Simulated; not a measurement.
A plane-wave DFT run (scalar-relativistic PAW potentials unless the input names others): input and command.

```yaml
crystal:
  lattice:
    - [4.0583734771, 0.0, 0.0]
    - [-2.0291867385, 3.5146545292, 0.0]
    - [0.0, 0.0, 27.2841201704]
  atoms:
    - { symbol: Sn, position: [0.3333333333, 0.6666666667, 0.3115365255] }
    - { symbol: S, position: [0.6666666667, 0.3333333333, 0.3722613729] }
    - { symbol: Sn, position: [0.0, 0.0, 0.4329862203] }
    - { symbol: S, position: [0.3333333333, 0.6666666667, 0.5007177047] }
    - { symbol: Sn, position: [0.6666666667, 0.3333333333, 0.5574331563] }
    - { symbol: S, position: [0.0, 0.0, 0.6565153278] }
    - { symbol: Zn, position: [0.3333333333, 0.6666666667, 0.6484283849] }
basis:
  ecutwfc: 420
kpoints:
  mp_grids: { grid: [9, 9, 1] }
hamiltonian:
  xc: pbesol
scf:
  occupations: { method: gaussian, width: 0.05 }
  max_iter: 75
output:
  forces: true
  eigenvalues: true
efield:
  axis: 3
  dipole_correction: true
  ramp_width: 0.04
```

```bash
dft run input.yaml --threads 2 --pin off --max-ram 5120MiB --backend cpu --events-out ev --progress --plain --runs-dir out
```

Question: Will this input run?

Answer: The program refuses it, because of a misspelt key (the key kpoints.mp_grid typed as mp_grids). With the key spelt rightly it is accepted.

Abridged log:
```
Error: YAML parse error: error: line 17 column 3: unknown field `mp_grids`, expected one of mp_grid, list, band_path, initial_grid, further_shifts
  --> <input>:17:3
   |
15 |   ecutwfc: 420
16 | kpoints:
17 |   mp_grids: { grid: [9, 9, 1] }
   |   ^ unknown field `mp_grids`, expected one of mp_grid, list, band_path, initial_grid, further_shifts
18 | hamiltonian:
19 |   xc: pbesol
   |
```